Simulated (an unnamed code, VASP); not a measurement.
# Cross-check of In5AgSe8 between VASP and the unnamed code, part 2 of 2

One calculation is typed for both programs; each brings its own data sets. How far apart do they land? The cell is taken from a series of runs on this material, whose earlier steps may have relaxed, scaled, displaced or heated it; both programs get it as it stands.

VASP 6.6.1 and the unnamed code.

So far: The starting structure; VASP: relaxation of cell and atoms, PBEsol with D3(BJ).

## (3) the unnamed code: relaxation of cell and atoms, PBEsol with D3(BJ)

Level of this step: the unnamed code beside VASP: Kohn-Sham DFT, plane waves, PBEsol with D3(BJ) (unnamed code).

The unnamed code runs on its default PAW (the set named soft_2) files.

The same cell, functional, mesh and smearing now go to the unnamed code, which takes its cutoff from its data sets.

Contents of input.yaml:

```yaml
crystal:
  lattice:
    - [5.7934, 0.0, 0.0]
    - [0.0, 5.7934, 0.0]
    - [0.0, 0.0, 11.6223]
  atoms:
    - { symbol: In, position: [0.0, 0.5, 0.25013] }
    - { symbol: In, position: [0.5, 0.0, 0.74987] }
    - { symbol: In, position: [0.0, 0.5, 0.74987] }
    - { symbol: In, position: [0.5, 0.0, 0.25013] }
    - { symbol: In, position: [0.5, 0.5, 0.0] }
    - { symbol: Ag, position: [0.0, 0.0, 0.5] }
    - { symbol: Se, position: [0.22834, 0.22834, 0.11225] }
    - { symbol: Se, position: [0.22834, 0.77166, 0.88775] }
    - { symbol: Se, position: [0.77166, 0.77166, 0.11225] }
    - { symbol: Se, position: [0.77166, 0.22834, 0.88775] }
    - { symbol: Se, position: [0.72177, 0.72177, 0.61414] }
    - { symbol: Se, position: [0.72177, 0.27823, 0.38586] }
    - { symbol: Se, position: [0.27823, 0.27823, 0.61414] }
    - { symbol: Se, position: [0.27823, 0.72177, 0.38586] }
kpoints:
  mp_grid: { grid: [6, 6, 4] }
hamiltonian:
  xc: pbesol
  dispersion: d3bj
scf:
  occupations: { method: gaussian, width: 0.01 }
output:
  forces: true
  stress: true
  eigenvalues: true
relax:
  adjacent_minimum: "off"
  f_tol: 0.005
  max_steps: 60
  cell: { stress_tol: 0.03 }
```

Command:

```bash
dft run input.yaml --threads 8 --pin off --max-ram 16384MiB --backend cpu --events-out ev --progress --plain --runs-dir out
```

Numbers of over 12 decimals in the logs are rounded to 6 here.

The log of the run:

```text
Engine: dft, aarch64-unknown-linux-gnu
Pseudopotentials: kind: paw
Pseudopotential: In, paw, valence charge 13, recommended cutoff 420 eV (normal), In.paw
Pseudopotential: Ag, paw, valence charge 19, recommended cutoff 420 eV (normal), Ag.paw
Pseudopotential: Se, paw, valence charge 16, recommended cutoff 420 eV (normal), Se.paw
Functional definition: PBEsol
  exchange = pbesol_x
  correlation = pbesol_c
Crystal: 14 atoms, lattice volume = 390.085 Å³
Basis set: ecut = 420 eV, 7635 PW (Γ), exchange–correlation on 80×80×160 points (8 copies of the dense FFT grid, shifted against one another)
Bands: 128, of which v1, the nominal top of the filled ones, is band 106 counted from 1 (105 counted from 0)
Symmetry: 8 space group operations
Space group: P-42m (ITA 111), of the structure as read, at distance tolerance 7.3e-5 Å
k-points: 30 of 144 (time reversal used)
Non-local potential: In, projectors of the file, l = 0: 2, l = 1: 2, l = 2: 2, l = 3: 2
Non-local potential: Ag, projectors of the file, l = 0: 3, l = 1: 2, l = 2: 2, l = 3: 1
Non-local potential: Se, projectors of the file, l = 0: 2, l = 1: 2, l = 2: 3, l = 3: 1
PAW form: soft (Blöchl's): semilocal exchange-correlation on the pseudo side does not see the compensation charge
PAW frozen core: In, regenerated for the run's functional, and the local potential with it (the file was generated under x = pbe(κ = 0.804, μ = 0.219515), c = pbe(β = 0.066725))
PAW frozen core: Ag, regenerated for the run's functional, and the local potential with it (the file was generated under x = pbe(κ = 0.804, μ = 0.219515), c = pbe(β = 0.066725))
PAW frozen core: Se, regenerated for the run's functional, and the local potential with it (the file was generated under x = pbe(κ = 0.804, μ = 0.219515), c = pbe(β = 0.066725))
PAW one-centre angular grid: In, 590 points (default); XC on 64 Gauss nodes
PAW one-centre angular grid: Ag, 590 points (default); XC on 64 Gauss nodes
PAW one-centre angular grid: Se, 590 points (default); XC on 64 Gauss nodes
Initial density: superposition of atomic densities (neutral atoms: chi_scale 0, normalization atom), corrected by the library's trained network
Initial wavefunctions: pseudopotential atomic-orbital guess
Functional: x = pbesol(κ = 0.804, μ = 0.123457), c = pbesol(β = 0.046)
SCF iter   1: F=—  HF=-78553.447310 eV  |F-HF|=—  |Δ(HF+E_count)|=         —  Δρ=3.52e-3  dr2=5.62e-2  ethr=1.77e-3  ⟨swp⟩=6.2  Hψ=13904  notcnv=0  defer=22
preconditioner: auto → Resta (q_TF=auto, 2.465 Å⁻¹)  ε∞=3.6  [insulator: Δε(μ)=0.130 eV  Ē_g=13.099 eV  σ=0.010 eV  W_gap=1.00  n_scr=100 (ndim 8)  ℏωp=20.9 eV  f_vac=0.094  D(μ)=0.00/eV (n_scr^D=0)  ε∞_Penn≈3.6]
SCF iter   2: F=—  HF=-78553.432836 eV  |F-HF|=—  |Δ(HF+E_count)|=   1.45e-2  Δρ=1.38e-3  dr2=9.30e-3  ethr=2.65e-5  ⟨swp⟩=3.0  Hψ=7809  notcnv=0  defer=471
SCF iter   3: F=—  HF=-78553.431306 eV  |F-HF|=—  |Δ(HF+E_count)|=   1.53e-3  Δρ=5.17e-4  dr2=1.29e-3  ethr=4.38e-6  ⟨swp⟩=2.0  Hψ=5316  notcnv=0  defer=471
SCF iter   4: F=—  HF=-78553.431379 eV  |F-HF|=—  |Δ(HF+E_count)|=   7.32e-5  Δρ=2.05e-4  dr2=2.07e-4  ethr=6.10e-7  ⟨swp⟩=2.6  Hψ=6552  notcnv=0  defer=471
SCF iter   5: F=—  HF=-78553.431456 eV  |F-HF|=—  |Δ(HF+E_count)|=   7.70e-5  Δρ=8.33e-5  dr2=5.39e-5  ethr=9.78e-8  ⟨swp⟩=2.0  Hψ=6549  notcnv=0  defer=471
SCF iter   6: F=—  HF=-78553.431301 eV  |F-HF|=—  |Δ(HF+E_count)|=   1.55e-4  Δρ=2.74e-5  dr2=4.27e-6  ethr=2.54e-8  ⟨swp⟩=2.0  Hψ=4239  notcnv=0  defer=471
SCF iter   7: F=—  HF=-78553.431305 eV  |F-HF|=—  |Δ(HF+E_count)|=   3.58e-6  Δρ=1.18e-5  dr2=1.10e-6  ethr=2.02e-9  ⟨swp⟩=3.0  Hψ=5991  notcnv=0  defer=471
SCF iter   8: F=-78553.431305 eV  HF=-78553.431305 eV  |F-HF|=4.34e-8  |Δ(HF+E_count)|=   4.61e-7  Δρ=3.88e-6  dr2=8.06e-8  ethr=4.72e-11  ⟨swp⟩=7.8  Hψ=19492  notcnv=0
SCF 1 converged in 8 iterations: F = -78553.431305 eV  dr2 = 8.06e-8
  greatest PAW one-centre occupation: 1.001 electrons in one spin orbital (limit 2), on the Ag atom at site 5 (counted from 0), in its partial waves of l = 0
relax step   1: F+E_penalty+E_count = -78553.43130538 eV  Δ(F+E_penalty+E_count) = +0.000e0 eV  max|allowed force component| = 8.194e-1 eV/Å  Δτ_max = 0.0000 Å  P = -1.263 GPa  Ω = 390.085 Å³  (8 SCF iters, dr2 threshold 1.00e-7 eV, accepted)
Crystal: 14 atoms, lattice volume = 358.156 Å³
Basis set: ecut = 420 eV, 6977 PW (Γ), exchange–correlation on 80×80×160 points (8 copies of the dense FFT grid, shifted against one another)
Initial density: handed on by an earlier stage of this run
Initial wavefunctions: those handed on with the density
iter 1 solved again at ethr=3.02e-4 eV; its pass at ethr=3.10e-3 eV (dr2=6.41e-1 eV) is discarded
SCF iter   1: F=—  HF=-78553.751380 eV  |F-HF|=—  |Δ(HF+E_count)|=         —  Δρ=1.26e-2  dr2=6.45e-1  ethr=3.02e-4  ⟨swp⟩=2.6  Hψ=17246  notcnv=0
[...]
SCF converged after 7 iterations
Free energy (F): -78553.704895 eV
Harris-Foulkes:  -78553.704895 eV  (|F-HF|=2.91e-11)
Internal energy: -78553.704895 eV  (E = F + TS)
E sigma→0 (E₀):  -78553.704895 eV
Fermi energy:    8.184073 eV
--- Per-component energies (eV) ---
  E_band       = -3695.671704
  E_kinetic    = 2696.683102
  E_local      = -29721.881882  (includes V_loc(G=0)·N_el)
  E_nonlocal   = -2811.343965
  E_hartree    = 13925.309661
  E_xc         = -2076.408603
  E_vxc        = -1517.074631  (∫ρ·V_xc dr)
  E_paw        = -39204.117037  (= ΣΔE_a)
  E_vpaw       = -192.669396  (= ΣTr[D̂ρ^β])
  E_aug_tail   = -0.004362  (compensation charges beyond the density's cutoff)
  E_ewald      = -21367.074957
  E_disp       = -4.436706  (pairwise vdW)
  E_core_change = 9.569855  (= ΣΔE_core)
  E_smearing   = -0.000000  (= −TS)
  E_closure    = 0.000000  (closes the sum)
  Σ components = -78553.704895   (vs F -78553.704895, Δ=0.00e0)
--- Forces (eV/Å), atoms counted from 1 ---
  atom   1  In     0.00000000     0.00000000    -0.00318197
  atom   2  In     0.00000000     0.00000000     0.00318197
  atom   3  In     0.00000000     0.00000000     0.00318197
  atom   4  In     0.00000000     0.00000000    -0.00318197
  atom   5  In     0.00000000     0.00000000    -0.00000000
  atom   6  Ag     0.00000000     0.00000000    -0.00000000
  atom   7  Se    -0.00048008    -0.00048008     0.00092596
  atom   8  Se    -0.00048008     0.00048008    -0.00092596
  atom   9  Se     0.00048008     0.00048008     0.00092596
  atom  10  Se     0.00048008    -0.00048008    -0.00092596
  atom  11  Se    -0.00263953    -0.00263953    -0.00108783
  atom  12  Se    -0.00263953     0.00263953     0.00108783
  atom  13  Se     0.00263953     0.00263953    -0.00108783
  atom  14  Se     0.00263953    -0.00263953     0.00108783
  max |Σ_I F_I| component: 2.75e-16 eV/Å
--- Stress (GPa, compression-positive) ---
        0.016856      -0.000000       0.000000
       -0.000000       0.016856      -0.000000
        0.000000      -0.000000      -0.002457
  P = ⅓ Tr σ = 0.0104 GPa (0.104 kbar)
--- Band table (eV; the first three rows and the last of 30) ---
  k-point 0: bands = [... 102 lower, 6.7152, 7.7527, 8.0601, 8.0601, 8.3078, 9.5129, 9.6060, 10.0691, ... 18 higher]
  k-point 1: bands = [... 102 lower, 6.8330, 7.3535, 7.9902, 7.9902, 8.7779, 9.5071, 9.8434, 10.0994, ... 18 higher]
  k-point 2: bands = [... 102 lower, 6.9555, 7.0935, 7.9082, 7.9082, 9.2310, 9.4372, 9.8924, 10.3226, ... 18 higher]
  k-point 29: bands = [... 102 lower, 6.9237, 7.0731, 8.0532, 8.0532, 9.4036, 9.9100, 9.9100, 10.0662, ... 18 higher]
--- Relaxed structure (5 steps of the walk, 5 accepted, 1 SCFs on fresh bases) ---
  F+E_penalty+E_count = -78553.70489508 eV   max|allowed force component| = 3.182e-3 eV/Å   (the final SCF, on the basis selected at the relaxed cell)
  cell:  # Å, volume = 369.0374 Å³
    - [5.694320, 0.0, 0.0]
    - [0, 5.694320, 0]
    - [0.0, 0, 11.381162]
  atoms:
    - { symbol: In, position: [-2.887370224946473e-19, 0.5, 0.257262] }
    - { symbol: In, position: [0.5, 2.3794069446318183e-19, 0.742738] }
    - { symbol: In, position: [-2.887370224946475e-19, 0.5, 0.742738] }
    - { symbol: In, position: [0.5, 2.379406944631819e-19, 0.257262] }
    - { symbol: In, position: [0.5, 0.5, 3.0917768184148086e-19] }
    - { symbol: Ag, position: [-2.8873702249464667e-19, 2.3794069446318197e-19, 0.500000] }
    - { symbol: Se, position: [0.216397, 0.216397, 0.109130] }
    - { symbol: Se, position: [0.216397, 0.783603, 0.890870] }
    - { symbol: Se, position: [0.783603, 0.783603, 0.109130] }
    - { symbol: Se, position: [0.783603, 0.216397, 0.890870] }
    - { symbol: Se, position: [0.716757, 0.716757, 0.607797] }
    - { symbol: Se, position: [0.716757, 0.283243, 0.392203] }
    - { symbol: Se, position: [0.283243, 0.283243, 0.607797] }
    - { symbol: Se, position: [0.283243, 0.716757, 0.392203] }
```

It took 2.2 min on 8 threads of Arm Neoverse V2, shared host; peak memory 2.7 GiB.

## (4) Side by side

Known differences besides the potentials themselves: VASP's second relaxation, with the basis of the relaxed cell, did not converge, so the first is compared; the data sets hold 212 valence electrons in the unnamed code (on its default PAW (the set named soft_2) files) and 124 in VASP; the cutoff is 420 eV in the unnamed code and 500 eV in VASP; the unnamed code makes its cores anew for this functional, VASP keeps those of its PBE data sets. Total energies have different zeros and are not compared.

The two programs side by side:

```csv
quantity,unnamed code,VASP,difference
volume (Å³),369.04,369.36,-0.09 %
"edge a after relaxation, in the typed setting (Å)",5.694,5.700,-0.10 %
"edge c after relaxation, in the typed setting (Å)",11.381,11.368,+0.12 %
```

## (5) Results

| Item | Value |
| --- | --- |
| difference in edge c after relaxation, in the typed setting (relaxation of cell and atoms, PBEsol with D3(BJ)) | 0.12 % |

The difference in edge c after relaxation, in the typed setting is 0.12 % (relaxation of cell and atoms, PBEsol with D3(BJ)), within the 1.2 % picked in this series as the mark of a large difference, as far as the stopping tolerances let one tell. The data sets hold unlike numbers of valence electrons (212 in the unnamed code and 124 in VASP), so part of the differences may come from the potentials. VASP runs on this material, other cells and data sets included, that failed, so that no pair exists: relaxation of cell and atoms, PBEsol (timeout). Such differences can come from data sets, numerical settings and the points named under the comparisons, not from the functional's error against experiment.

[Lines on the potential files, build, host, timing and source positions are cut from VASP's logs without a mark.]

[Logs are printed without paths, hosts, clocks, repeated set-up lines and the standing remarks that a program may print on its own settings, such as how far it seeks lower states.]

[Hosts, paths, dates, database ids (printed as entryN), source tags and the programs' standing remarks are cut or masked in the printed files.]

[VASP runs that did not converge can be left out without a line of their own.]
